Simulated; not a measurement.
Is this IrW structure stable?

It was relaxed at this level from a cell as deposited in COD.

Computed with DFT PBE, scalar-relativistic, plane waves, PAW. Cutoff 420 eV, Γ-centred 10×16×10 mesh (4-atom cell), Gaussian smearing of 0.10 eV, no spin polarisation.

```yaml
crystal:
  lattice:
    - [4.48503, 0.00000, 0.00000]
    - [0.00000, 2.78212, 0.00000]
    - [0.00000, 0.00000, 4.85498]
  atoms:
    - { symbol: Ir, position: [0.25000, 0.50000, 0.67641] }
    - { symbol: Ir, position: [0.75000, 0.50000, 0.32359] }
    - { symbol: W, position: [0.25000, 0.00000, 0.17212] }
    - { symbol: W, position: [0.75000, 0.00000, 0.82788] }
```

Formation energies are uncorrected and refer to the elements' standard structures at the same level.

Question: These tests were run: energy against the elements; random kick, then relaxation without symmetry; phonons at Γ. What do they show?

Answer:

```tsv
test	result
energy against the elements	−0.30 eV/atom
random kick, then relaxation without symmetry	returns
phonons at Γ	lowest optical mode 98 cm⁻¹
```

It fails none of these tests. Competing phases weren't compared here. Phonons away from Γ weren't computed.

These runs have no spin–orbit coupling, which can matter for Ir and W. The kick test ran on a coarse mesh. The run for the phonons used a 10×16×10 k mesh and Fermi–Dirac smearing of 0.15 eV.

Wall time of the runs, where recorded: PBE single point (2 runs, 4 atoms), 1.6 to 6.5 s each; PBE cell relaxation (2 runs, 4 atoms), 11 to 95 s each; PBE phonon run, 5.7 min. They ran on one thread of AMD EPYC 9R45 (Zen 5). The times give a sense of scale, and aren't a controlled comparison. The hosts were shared, and the program was a development build.
